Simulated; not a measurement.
CdO2H2 (P-3m1) from a database of computed structures, relaxed with r2SCAN+rVV10. The symmetry is P-3m1 (No. 164, trigonal); conventional cell a = 3.502 Å, c = 4.569 Å, 9.71 Å³ an atom. Cd has 6 O at 2.30 Å; H has 1 O at 0.97 Å; O has 1 H at 0.97 Å and 3 Cd at 2.30 Å.

3 runs of the program on this cell differ in the functional (and in the settings that go with it). Levels are in eV from each run's valence top; v1 is the last filled band, c1 the first empty one.

Run A, mean stress +5.4 GPa (compression positive):
```
point     v4     v3     v2     v1    c1    c2
    Γ  -1.11  -1.11  -0.37  -0.37  1.78  6.24
    M  -3.00  -2.49  -2.29   0.00  6.57  6.65
    K  -3.88  -1.67  -1.67  -1.58  6.97  8.09
    A  -1.37  -1.37  -0.07  -0.07  4.50  4.51
    L  -2.42  -2.06  -1.80  -0.52  6.18  7.14
    H  -3.22  -2.51  -0.92  -0.92  7.27  8.28
```

Run B, mean stress +0.8 GPa (compression positive):
```
point     v4     v3     v2     v1     c1     c2
    Γ  -1.14  -1.14  -0.43  -0.43   4.48   8.99
    M  -3.28  -2.63  -2.46   0.00   9.48   9.78
    K  -4.06  -1.80  -1.80  -1.67  10.17  11.11
    A  -1.45  -1.45  -0.09  -0.09   7.26   7.47
    L  -2.55  -2.16  -1.92  -0.58   9.29   9.92
    H  -3.33  -2.66  -0.99  -0.99  10.56  11.13
```

Run C, mean stress -2.6 GPa (compression positive):
```
point     v4     v3     v2     v1    c1    c2
    Γ  -1.14  -1.14  -0.38  -0.38  1.58  5.96
    M  -2.95  -2.58  -2.36   0.00  6.35  6.42
    K  -4.01  -1.70  -1.70  -1.63  6.73  7.88
    A  -1.41  -1.41  -0.07  -0.07  4.20  4.34
    L  -2.49  -2.05  -1.85  -0.53  5.92  6.84
    H  -3.34  -2.61  -0.91  -0.91  7.03  7.96
```

Q: Match the runs to LDA, PBE, DDH-PBE0.

A: A is PBE, B is DDH-PBE0, C is LDA. In order of the gap: LDA 1.58, PBE 1.78, DDH-PBE0 4.48 eV.

The values are computed, spin-unpolarised, and not measurements.

Spin-orbit coupling is left out.

The stress of a hybrid is loosely converged in these runs.

The meshes of the hybrids are coarse, so their gaps aren't converged to the digits shown.

Cost: 6 timed runs behind this (inputs of 5 atoms) needed 4.4 to 97 s of wall time each (median 49 s), on 4 threads of Arm Neoverse V1. Of these: LDA single point, 4.4 s; PBE band structure, 4.9 s; r2SCAN+rVV10 relaxation, 54 s. Launch command: `dft run input.yaml --threads 4 --pin off --max-ram 5529MiB --backend cpu --events-out ev --progress --plain --runs-dir out`. This isn't a like-for-like benchmark. The hosts were shared, so the times are rough. The program was a development build.
